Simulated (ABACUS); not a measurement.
# MgAu under changes of volume

One of the cells (17.307 Å³/atom); the others are scaled copies at fixed shape and fractional positions:

```
Au Mg
1.0
     3.25900    0.00000    0.00000
     0.00000    3.25900    0.00000
     0.00000    0.00000    3.25900
Au Mg
1 1
Direct
  0.00000 0.00000 0.00000
  0.50000 0.50000 0.50000
```

- Program: ABACUS 3.10.1
- Functional: PBE
- Potentials or basis: PseudoDojo NC SR 0.4.1 PBE standard
- Cutoff: 1143 eV
- Density cutoff: 4572 eV
- Basis: plane waves
- k mesh: 8 × 8 × 8
- Occupations: fermi-dirac, width 0.05 eV
- Spin: no spin polarisation

| volume (Å³/atom) | energy over the lowest point (meV/atom) | pressure (GPa) |
| --- | --- | --- |
| 16.269 | 58.63 | 11.4 |
| 16.615 | 37.08 | 8.7 |
| 16.961 | ? | ? |
| 17.307 | 9.82 | 4.2 |
| 17.653 | 3.05 | 2.3 |
| 17.999 | 0.00 | 0.6 |
| 18.345 | 0.36 | -0.9 |

What does the run at 16.961 Å³/atom give?

Energy over the lowest point 21.02 meV/atom; pressure 6.3 GPa.

Worked out: A Birch-Murnaghan fit of order 3 (a polynomial in V^(-2/3)) to the other rows has its minimum at 18.13 Å³/atom with B0 = V·E''(V) = 78 GPa and B' = 5.5. It gives 21.01 meV/atom at 16.961 Å³/atom, against the run's 21.02, and -dE/dV = 6.3 GPa, against 6.3.

Energies are extrapolated to zero smearing.

Timing: 7 timed runs behind this (PBE equation of state; inputs of 2 atoms) took 8.3 to 13 s of wall time each (median 8.7 s), on 4 MPI ranks of Intel Xeon Platinum 8259CL (Skylake/Cascade Lake). Launch command: `OMP_NUM_THREADS=1 mpirun -np 4 abacus > log`. The hosts were shared with other jobs, which can slow a run.
